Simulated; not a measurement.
The system is GeS.

```
Ge S
1.0
     1.93412   -5.52900    0.00000
     1.93412    5.52900    0.00000
     0.00000    0.00000    3.86175
Ge S
2 2
Cartesian
  1.9341 3.9997 0.9654
  1.9341 -3.9997 2.8963
  1.9341 1.6487 0.9654
  1.9341 -1.6487 2.8963
```

Measurements of this composition are mostly on another form, of space group No. 62.

```yaml
Program: an electronic-structure code
Task: single point
Functional: PBE
Potentials_or_basis: all-electron LAPW, scalar-relativistic
Cutoff: 272 eV (chosen from the basis error)
Basis_error_allowed: 0.001 eV/atom
k_mesh: 7 × 7 × 7
Occupations: fermi-dirac, width 0.05 eV
Spin: no spin polarisation
```

On this cell: pressure 1.6 GPa; largest force 0.246 eV/Å; band gap on the k mesh 0.79 eV, indirect (least direct gap 1.38 eV).

The same run follows on a disturbed copy (atoms moved at random, drawn with an rms of 0.05 Å):

```
Ge S
1.0
     1.93412   -5.52900    0.00000
     1.93412    5.52900    0.00000
     0.00000    0.00000    3.86175
Ge S
2 2
Direct
  0.13286 0.85984 0.25252
  0.85018 0.13520 0.73507
  0.36121 0.66356 0.25607
  0.66864 0.36217 0.75055
```

Question: What changes?

Answer: The energy moves by +12.9 meV/atom; pressure 3.1 GPa; largest force 1.100 eV/Å; band gap on the k mesh 0.95 eV, indirect (least direct gap 1.36 eV).

Forces in eV/Å, atoms in the order of the input:
```
Ge  -0.078  0.194 -0.054
Ge  -0.077 -1.016 -0.028
S    0.095 -0.272 -0.017
S    0.061  1.094  0.099
```

Stress tensor (GPa, compression positive):
```
 1.78 -0.08  0.05
-0.08  5.86  0.15
 0.05  0.15  1.61
```

Caveats: an odd mesh through Γ misses points on the zone boundary, where band edges often lie.

Cost: of two timed runs behind this (PBE single point; inputs of 4 atoms), the shorter took 30 s of wall time and the longer 3 min, on 2 threads of Arm Neoverse V1. Launch command: `dft run input.yaml --threads 2 --pin off --max-ram 6144MiB --backend cpu --events-out ev --progress --plain --runs-dir out`. The hosts were shared with other jobs. The program was a development build.
